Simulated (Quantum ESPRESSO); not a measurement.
**SiO2 under changes of volume**

One of the cells (15.918 Å³/atom); the others are scaled copies at fixed shape and fractional positions:

```xyz
9
Lattice="3.9756 2.2953 2.6165 -3.9756 2.2953 2.6165 0.0000 -4.5906 2.6165" Properties=species:S:1:pos:R:3 pbc="T T T"
Si   -0.8574   -1.4851    3.9248
Si   -0.8574    1.4851    3.9248
Si    1.7148    0.0000    3.9248
O    -1.3237    2.2953    2.6165
O     2.6496   -0.0013    2.6165
O    -1.3259   -2.2940    2.6165
O     0.7574    1.3118    3.9248
O     0.7574   -1.3118    3.9248
O    -1.5148    0.0000    3.9248
```

The cell comes from a database or a generator and needn't be the stable form of this composition.

- Program: Quantum ESPRESSO 7.5
- Functional: LDA
- Potentials or basis: GBRV 1.5 LDA
- Cutoff: 612 eV
- Density cutoff: 4898 eV
- k mesh: 5 × 5 × 5
- Occupations: fermi-dirac, width 0.05 eV
- Spin: no spin polarisation

| volume (Å³/atom) | energy over the lowest point (meV/atom) | pressure (GPa) | gap on the mesh (eV) | largest force (eV/Å) |
| --- | --- | --- | --- | --- |
| 14.962 | ? | ? | ? | ? |
| 15.281 | 8.53 | 5.5 | 5.71 | 0.547 |
| 15.599 | 0.94 | 2.0 | 5.64 | 0.240 |
| 15.918 | 0.00 | -1.2 | 5.56 | 0.154 |
| 16.236 | 5.07 | -4.1 | 5.47 | 0.302 |
| 16.554 | 15.56 | -6.7 | 5.37 | 0.541 |
| 16.873 | 30.95 | -9.0 | 5.26 | 0.761 |

Question: What does the run at 14.962 Å³/atom give?

Answer: Energy over the lowest point 23.48 meV/atom; pressure 9.4 GPa; gap on the mesh 5.78 eV; largest force 0.880 eV/Å.

Worked out: A Birch-Murnaghan fit of order 3 (a polynomial in V^(-2/3)) to the other rows has its minimum at 15.80 Å³/atom with B0 = V·E''(V) = 156 GPa and B' = 4.2 at fixed shape and positions, which overstates the stiffness. It gives 23.58 meV/atom at 14.962 Å³/atom, against the run's 23.48, and -dE/dV = 9.6 GPa, against 9.4. A parabola through the other rows of the gap, of slope -2.42 eV per unit of ln V there, extrapolates to 5.77 eV, against the run's 5.78.

Energies are extrapolated to zero smearing.

Caveats: an odd mesh through Γ misses points on the zone boundary, where band edges often lie.

Timing: 7 timed runs behind this (LDA single point; inputs of 9 atoms) took 47 to 52 s of wall time each (median 51 s), on 2 MPI ranks of Arm Neoverse V1. Launch command: `OMP_NUM_THREADS=1 mpirun -n 2 pw.x -nk 2 -in pw.in > pw.out`. The hosts were shared, so the times are rough.
